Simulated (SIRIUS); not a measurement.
# Na3P under changes of volume

One of the cells (23.617 Å³/atom); the others are scaled copies at fixed shape and fractional positions:

```
P Na
1.0
     4.98000    0.00000    0.00000
    -2.49000    4.31281    0.00000
     0.00000    0.00000    8.79700
P Na
2 6
Direct
  0.66667 0.33333 0.75000
  0.33333 0.66667 0.25000
  0.66667 0.33333 0.41700
  0.33333 0.66667 0.91700
  0.66667 0.33333 0.08300
  0.33333 0.66667 0.58300
  0.00000 0.00000 0.75000
  0.00000 0.00000 0.25000
```

```yaml
Program: SIRIUS 7.12.0
Functional: PBEsol
Potentials_or_basis: all-electron FP-LAPW
Cutoff: 158 eV
Basis: apw+lo standard
k_mesh: 6 × 6 × 3
Occupations: fermi-dirac, width 0.05 eV
Spin: no spin polarisation
```

```csv
volume (Å³/atom),energy over the lowest point (meV/atom),gap on the mesh (eV)
22.200,?,?
22.673,0.20,0.51
23.145,0.00,0.45
23.617,1.35,0.40
24.090,4.05,0.35
24.562,8.02,0.30
25.035,13.05,0.26
```

Task: What does the run at 22.200 Å³/atom give?

Result: Energy over the lowest point 2.16 meV/atom; gap on the mesh 0.57 eV.

Worked out: A Birch-Murnaghan fit of order 3 (a polynomial in V^(-2/3)) to the other rows has its minimum at 22.96 Å³/atom with B0 = V·E''(V) = 27 GPa and B' = 4.6 at fixed shape and positions, which overstates the stiffness. It gives 2.14 meV/atom at 22.200 Å³/atom, against the run's 2.16. A straight line through the other rows of the gap, of slope -2.52 eV per unit of ln V (its deformation potential), extrapolates to 0.56 eV, against the run's 0.57.

Energies are extrapolated to zero smearing.

Run times: 7 timed runs behind this (PBEsol equation of state; inputs of 8 atoms) took 3 to 3.4 min of wall time each (median 3.3 min), on 2 threads of Arm Neoverse V2. The hosts were shared, so the times are rough.
